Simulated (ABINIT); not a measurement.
# Ti2C (R-3m) in ABINIT: reference runs

Reference runs on Ti2C: the cell as given and a disturbed copy.

All numbers are computed with ABINIT 10.8.3 (patched build); they aren't measurements. Logs are shortened: lines on timing, memory, paths and dates and some standing lists are left out, and cuts for length are marked. The log counts tension as positive stress, the text compression.

### Step 1. The structure

Symmetry: R-3m, No. 166, trigonal system. Conventional cell: a = 3.081 Å, b = 3.081 Å, c = 14.441 Å, α = 90.00°, β = 90.00°, γ = 120.00°. Ti (site symmetry 3m) has 3 C at 2.11 Å as nearest neighbours. C (site symmetry -3m) has 6 Ti at 2.11 Å as nearest neighbours.

The cell comes from a database or a generator and needn't be the stable form of this composition.

### Step 2. Single point, PBE

Input file run.abi:

```
# Pseudopotentials
pp_dirpath "./"
pseudos "Ti.GGA_PBE-JTH.xml, C.GGA_PBE-JTH.xml"

# Structure
acell 9.6980666236 9.6980666236 9.6980666236
rprim
     0.3002142299     0.1733287664     0.9379917670
    -0.3002142299     0.1733287664     0.9379917670
     0.0000000000    -0.3466575329     0.9379917670
ntypat 2
znucl 22 6
natom 3
typat 1 1 2
xred
     0.7545021700     0.7545021700     0.7545021700
     0.2454978300     0.2454978300     0.2454978300
     0.5000000000     0.5000000000     0.5000000000

# Plane-wave basis
ecut 19.0
pawecutdg 38.0

# k points
kptopt 1
ngkpt 10 10 10
nshiftk 1
shiftk 0.0 0.0 0.0

# Exchange and correlation
ixc 11

# Bands and occupations
nband 18
occopt 3
tsmear 0.05 eV

# SCF cycle
nstep 100
tolvrs 1.0e-9

# Output
iomode 3
prtwf 0
prtden 0
prteig 0
prtebands 0
enunit 1
```

Potentials or basis: JTH PAW PBE v2.0.

Run with:

```console
abinit run.abi > log 2>&1
```

run.abo:

```text
.Version 10.8.3 of ABINIT
 Symmetries : space group R-3 m (#166); Bravais hR (rhombohedral)
================================================================================
 Values of the parameters that define the memory need of the present run
     intxc =       0    ionmov =       0      iscf =      17    lmnmax =      18
     lnmax =       6     mgfft =      40  mpssoang =       3    mqgrid =    3001
     natom =       3  nloc_mem =       2    nspden =       1   nspinor =       1
    nsppol =       1      nsym =      12    n1xccc =       1    ntypat =       2
    occopt =       3   xclevel =       2
       mpw =        1069          nfft =       64000          nkpt =         116
 PAW method is used; the additional fine FFT grid is defined by:
   mgfftf=        54    nfftf =    157464
================================================================================
================================================================================

--------------------------------------------------------------------------------
------------- Echo of variables that govern the present computation ------------
--------------------------------------------------------------------------------
 -outvars: echo values of preprocessed input variables --------
            acell      9.6980666236E+00  9.6980666236E+00  9.6980666236E+00 Bohr
              amu      4.78800000E+01  1.20110000E+01
             ecut      1.90000000E+01 Hartree
           enunit           1
                       outvar_i_n : Printing only first  50 k-points.
              ixc          11
                       outvar_i_n : Printing only first  50 k-points.
         kptrlatt       10    0    0      0   10    0      0    0   10
          kptrlen      5.82299521E+01
            natom           3
            nband          18
            ngfft          40      40      40
          ngfftdg          54      54      54
             nkpt         116
            nstep         100
             nsym          12
           ntypat           2
                       prtocc : prtvol=0, do not print more k-points.
           occopt           3
        pawecutdg      3.80000000E+01 Hartree
         pawxcdev           0
           prtden           0
        prtebands           0
           prteig           0
            prtwf           0
            rprim      3.0021422990E-01  1.7332876640E-01  9.3799176700E-01
                      -3.0021422990E-01  1.7332876640E-01  9.3799176700E-01
                       0.0000000000E+00 -3.4665753290E-01  9.3799176700E-01
          spgroup         166
           tolvrs      1.00000000E-09
           tsmear      1.83746611E-03 Hartree
            typat      1  1  2
           useylm           1
                       outvars : Printing only first  50 k-points.
           xangst     -1.5873936484E-16 -3.8721009535E-10  1.0895999392E+01
                      -1.7900886733E-17 -1.2598937801E-10  3.5453101565E+00
                      -5.3550914695E-17 -2.5659987418E-10  7.2206547743E+00
            xcart     -2.9997392495E-16 -7.3172103340E-10  2.0590454719E+01
                      -3.3827773336E-17 -2.3808541921E-10  6.6996652272E+00
                      -1.0119656257E-16 -4.8490348615E-10  1.3645059973E+01
             xred      7.5450217000E-01  7.5450217000E-01  7.5450217000E-01
                       2.4549783000E-01  2.4549783000E-01  2.4549783000E-01
                       5.0000000000E-01  5.0000000000E-01  5.0000000000E-01
            znucl       22.00000    6.00000

================================================================================

 chkinp: Checking input parameters for consistency.

================================================================================
== DATASET  1 ==================================================================

--- !DatasetInfo
iteration_state: {dtset: 1, }
dimensions: {natom: 3, nkpt: 116, mband: 18, nsppol: 1, nspinor: 1, nspden: 1, mpw: 1069, }
cutoff_energies: {ecut:  19.0, pawecutdg:  38.0, }
electrons: {nelect:   2.80000000E+01, charge:   0.00000000E+00, occopt:   3.00000000E+00, tsmear:   1.83746611E-03, }
meta: {optdriver: 0, ionmov: 0, optcell: 0, iscf: 17, paral_kgb: 0, }
...

 Exchange-correlation functional for the present dataset will be:
  GGA: Perdew-Burke-Ernzerhof functional - ixc=11
  J.P.Perdew, K.Burke, M.Ernzerhof, PRL 77, 3865 (1996)

 Real(R)+Recip(G) space primitive vectors, cartesian coordinates (Bohr,Bohr^-1):
 R(1)=  2.9114976  1.6809539  9.0967066  G(1)=  0.1717329  0.0991501  0.0366433
 R(2)= -2.9114976  1.6809539  9.0967066  G(2)= -0.1717329  0.0991501  0.0366433
 R(3)=  0.0000000 -3.3619078  9.0967066  G(3)=  0.0000000 -0.1983001  0.0366433
 Unit cell volume ucvol=  2.6712079E+02 bohr^3
 Angles (23,13,12)=  3.49409414E+01  3.49409414E+01  3.49409414E+01 degrees

 Coarse grid specifications (used for wave-functions):

 getcut: wavevector=  0.0000  0.0000  0.0000  ngfft=  40  40  40
[... 65 lines left out ...]
lattice_angles: [ 34.941,  34.941,  34.941, ] # degrees, (23, 13, 12)
lattice_volume:   2.6712079E+02
convergence: {deltae:  1.918E-12, res2:  4.526E-10, residm:  3.534E-04, diffor: null, }
etotal    :  -1.23118622E+02
entropy   :   0.00000000E+00
fermie    :   2.89643791E-01
cartesian_stress_tensor: # hartree/bohr^3
- [ -2.88713325E-05,   0.00000000E+00,   0.00000000E+00, ]
- [  0.00000000E+00,  -2.88713290E-05,   7.71048791E-13, ]
- [  0.00000000E+00,   7.71048791E-13,  -4.16305242E-05, ]
pressure_GPa:   9.7455E-01
xred      :
- [  7.5450E-01,   7.5450E-01,   7.5450E-01, Ti]
- [  2.4550E-01,   2.4550E-01,   2.4550E-01, Ti]
- [  5.0000E-01,   5.0000E-01,   5.0000E-01,  C]
cartesian_forces: # hartree/bohr
- [  1.20573900E-19,   2.81260240E-19,  -9.89685531E-04, ]
- [ -1.92854045E-19,  -2.08980095E-19,   9.89685531E-04, ]
- [  7.22801448E-20,  -7.22801448E-20,  -0.00000000E+00, ]
force_length_stats: {min:   1.02219561E-19, max:   9.89685531E-04, mean:   6.59790354E-04, }
...

 Integrated electronic density in atomic spheres:
 ------------------------------------------------
 Atom  Sphere_radius  Integrated_density
    1        2.30803         10.26600183
    2        2.30803         10.26600183
    3        1.50737          2.47074236

================================================================================

 ----iterations are completed or convergence reached----

 Mean square residual over all n,k,spin=   12.448E-07; max=  35.336E-05
 reduced coordinates (array xred) for    3 atoms
       0.754502170000      0.754502170000      0.754502170000
       0.245497830000      0.245497830000      0.245497830000
       0.500000000000      0.500000000000      0.500000000000
 rms dE/dt=  7.3508E-03; max dE/dt=  9.0029E-03; dE/dt below (all hartree)
    1       0.009002878948      0.009002878948      0.009002878948
    2      -0.009002878948     -0.009002878948     -0.009002878948
    3       0.000000000000      0.000000000000      0.000000000000

 cartesian coordinates (angstrom) at end:
    1     -0.00000000000000    -0.00000000038721    10.89599939204122
    2     -0.00000000000000    -0.00000000012599     3.54531015653333
    3     -0.00000000000000    -0.00000000025660     7.22065477428728

 cartesian forces (hartree/bohr) at end:
    1      0.00000000000000     0.00000000000000    -0.00098968553078
    2     -0.00000000000000    -0.00000000000000     0.00098968553078
    3      0.00000000000000    -0.00000000000000    -0.00000000000000
 frms,max,avg= 4.6654223E-04 9.8968553E-04   0.000E+00  0.000E+00  0.000E+00 h/b

 cartesian forces (eV/Angstrom) at end:
    1      0.00000000000000     0.00000000000000    -0.05089167617887
    2     -0.00000000000000    -0.00000000000000     0.05089167617887
    3      0.00000000000000    -0.00000000000000    -0.00000000000000
 frms,max,avg= 2.3990566E-02 5.0891676E-02   0.000E+00  0.000E+00  0.000E+00 e/A
 length scales=  9.698066623600  9.698066623600  9.698066623600 bohr
              =  5.131995843547  5.131995843547  5.131995843547 angstroms
 Fermi (or HOMO) energy (eV) =   7.88161   Average Vxc (eV)= -11.42258
 Eigenvalues (   eV  ) for nkpt= 116  k points:
 kpt#   1, nband= 18, wtk=  0.00100, kpt=  0.0000  0.0000  0.0000 (reduced coord)
 -48.85333  -48.75249  -25.43570  -24.91752  -24.91752  -24.87400  -24.84104  -24.84104
  -3.51958    3.02368    5.31751    5.31751    5.83252    8.36056    8.36056    8.88053
   9.80277    9.80277
 prteigrs : prtvol=0 or 1, do not print more k-points.

--- !EnergyTerms
iteration_state     : {dtset: 1, }
comment             : Components of total free energy in Hartree
kinetic             :  1.87626672321297E+01
hartree             :  2.51159170471297E+01
xc                  : -8.66328457531247E+00
Ewald energy        : -8.99123832741371E+01
psp_core            :  5.80347708264193E+00
local_psp           : -7.46072304290823E+01
PAW spherical_terms :  3.82854953710395E-01
internal            : -1.23117981962920E+02
'-kT*entropy'       : -6.39035867344594E-04
total_energy        : -1.23118620998788E+02
total_energy_eV     : -3.35022835007055E+03
...

--- !EnergyTermsDC
iteration_state     : {dtset: 1, }
comment             : '"Double-counting" decomposition of free energy'
band_energy         : -1.64047827986742E+01
Ewald energy        : -8.99123832741371E+01
psp_core            :  5.80347708264193E+00
xc_dc               : -2.42782745686348E+01
PAW spherical_terms :  1.67398027736105E+00
internal            : -1.23117983281443E+02
'-kT*entropy'       : -6.39035867344594E-04
total_energy_dc     : -1.23118622317310E+02
total_energy_dc_eV  : -3.35022838594939E+03
...

--- !EnergyTermsWithPAWCore
iteration_state     : {dtset: 1, }
comment             : 'Components of total free energy, including PAW core contributions'
Total energy        : -1.74579561406972E+03
Total energy DC     : -1.74579561538824E+03
Total energy (eV)   : -4.75055187609907E+04
Total energy DC (eV): -4.75055187968696E+04
...

 Cartesian components of stress tensor (hartree/bohr^3)
  sigma(1 1)= -2.88713325E-05  sigma(3 2)=  7.71048791E-13
  sigma(2 2)= -2.88713290E-05  sigma(3 1)=  0.00000000E+00
  sigma(3 3)= -4.16305242E-05  sigma(2 1)=  0.00000000E+00

-Cartesian components of stress tensor (GPa)         [Pressure=  9.7455E-01 GPa]
- sigma(1 1)= -8.49423927E-01  sigma(3 2)=  2.26850386E-08
- sigma(2 2)= -8.49423824E-01  sigma(3 1)=  0.00000000E+00
- sigma(3 3)= -1.22481231E+00  sigma(2 1)=  0.00000000E+00

== END DATASET(S) ==============================================================
================================================================================

 -outvars: echo values of variables after computation  --------
            acell      9.6980666236E+00  9.6980666236E+00  9.6980666236E+00 Bohr
           etotal     -1.2311862232E+02
            fcart      1.2057390023E-19  2.8126024013E-19 -9.8968553078E-04
                      -1.9285404507E-19 -2.0898009530E-19  9.8968553078E-04
                       7.2280144832E-20 -7.2280144832E-20 -0.0000000000E+00
            rprim      3.0021422990E-01  1.7332876640E-01  9.3799176700E-01
                      -3.0021422990E-01  1.7332876640E-01  9.3799176700E-01
                       0.0000000000E+00 -3.4665753290E-01  9.3799176700E-01
           strten     -2.8871332458E-05 -2.8871328956E-05 -4.1630524184E-05
                       7.7104879101E-13  0.0000000000E+00  0.0000000000E+00
           xangst     -1.5873936484E-16 -3.8721009535E-10  1.0895999392E+01
                      -1.7900886733E-17 -1.2598937801E-10  3.5453101565E+00
                      -5.3550914695E-17 -2.5659987418E-10  7.2206547743E+00
             xred      7.5450217000E-01  7.5450217000E-01  7.5450217000E-01
                       2.4549783000E-01  2.4549783000E-01  2.4549783000E-01
                       5.0000000000E-01  5.0000000000E-01  5.0000000000E-01
 Calculation completed.
```

It took 2.7 min on 1 thread of Arm Neoverse V1, shared host; peak memory 0.21 GiB.

What came out:

```yaml
Free_energy: -3350.2284 eV
Pressure: 1.0 GPa
Largest_force: 0.051 eV/Å
Band_gap_on_the_k_mesh: none (metal or under the smearing width)
Valence_electrons_inside_the_program's_atomic_spheres: Ti 10.27; C 2.47
```

Forces in eV/Å, atoms in the order of the input:
```
Ti   0.000  0.000 -0.051
Ti   0.000  0.000  0.051
C    0.000  0.000  0.000
```

Levels at points of the mesh, in eV from the Fermi level:
| k point | band 12 | band 13 | band 14 | band 15 | band 16 | band 17 |
| --- | --- | --- | --- | --- | --- | --- |
| (0.00, 0.00, 0.00) | -2.56 | -2.05 | 0.48 | 0.48 | 1.00 | 1.92 |
| (0.50, 0.00, 0.00) | -2.46 | -1.27 | -0.98 | 0.12 | 1.82 | 2.67 |
| (0.50, 0.50, 0.00) | -2.62 | -1.65 | -0.89 | 0.87 | 2.46 | 2.86 |
| (0.50, 0.50, 0.50) | -2.41 | -0.90 | 0.14 | 0.85 | 0.85 | 1.75 |

### Step 3. Single point, PBE (atoms moved at random, drawn with an rms of 0.05 Å)

run.abi, as its differences from that of step 2:

```diff
@@ -14,6 +14,9 @@
 typat 1 1 2
-xred
-     0.7545021700     0.7545021700     0.7545021700
-     0.2454978300     0.2454978300     0.2454978300
-     0.5000000000     0.5000000000     0.5000000000
+xcart
+     0.0120710691    -0.0645284594    20.6007384541
+     0.0346642905     0.0909698645     6.7145793685
+     0.0129328724     0.0317061528    13.7014231670
+chkprim 0
+chksymtnons 0
+tolsym 1.0e-6
 
@@ -44,3 +47,2 @@
 prtwf 0
-prtden 0
 prteig 0
@@ -48 +50,5 @@
 enunit 1
+prtden 1
+prtvha 1
+prtvclmb 1
+prtpot 1
```

Potentials or basis: JTH PAW PBE v2.0.

Run with:

```console
abinit run.abi > log 2>&1
```

Run time: 14 min. Hardware: 1 thread of Arm Neoverse V1, shared host; peak memory 0.45 GiB.

Results (log left out):

- Free energy: -3350.2032 eV
- Pressure: 1.1 GPa
- Largest force: 0.586 eV/Å
- Band gap on the k mesh: none (metal or under the smearing width)
- Valence electrons inside the program's atomic spheres: Ti 10.25, 10.28; C 2.48

Forces in eV/Å, atoms in the order of the input:
```
Ti   0.028  0.582  0.067
Ti  -0.115 -0.447  0.188
C    0.087 -0.135 -0.255
```

Stress tensor (GPa, compression positive):
```
-0.45 -0.20 -0.54
-0.20  2.35 -3.67
-0.54 -3.67  1.45
```

Levels at points of the mesh, in eV from the Fermi level:
```
           k point  band 11  band 12  band 13  band 14  band 15  band 16  band 17  band 18
(0.00, 0.00, 0.00)    -2.60    -2.51    -2.04     0.49     0.49     0.99     1.89     1.94
(0.50, 0.00, 0.00)    -3.07    -2.48    -1.22    -0.99     0.18     1.81     2.76     2.84
(0.00, 0.50, 0.00)    -3.05    -2.46    -1.24    -0.98     0.15     1.82     2.73     2.85
(0.50, 0.50, 0.00)    -2.77    -2.53    -1.66    -0.85     0.80     2.50     2.84     3.01
(0.00, 0.00, 0.50)    -2.92    -2.37    -1.32    -0.94     0.04     1.85     2.52     2.88
(0.50, 0.00, 0.50)    -2.91    -2.63    -1.63    -0.90     0.89     2.46     2.84     3.05
(0.00, 0.50, 0.50)    -2.93    -2.65    -1.63    -0.91     0.91     2.45     2.85     3.06
(0.50, 0.50, 0.50)    -2.46    -2.36    -0.89     0.12     0.82     0.91     1.62     1.89
```
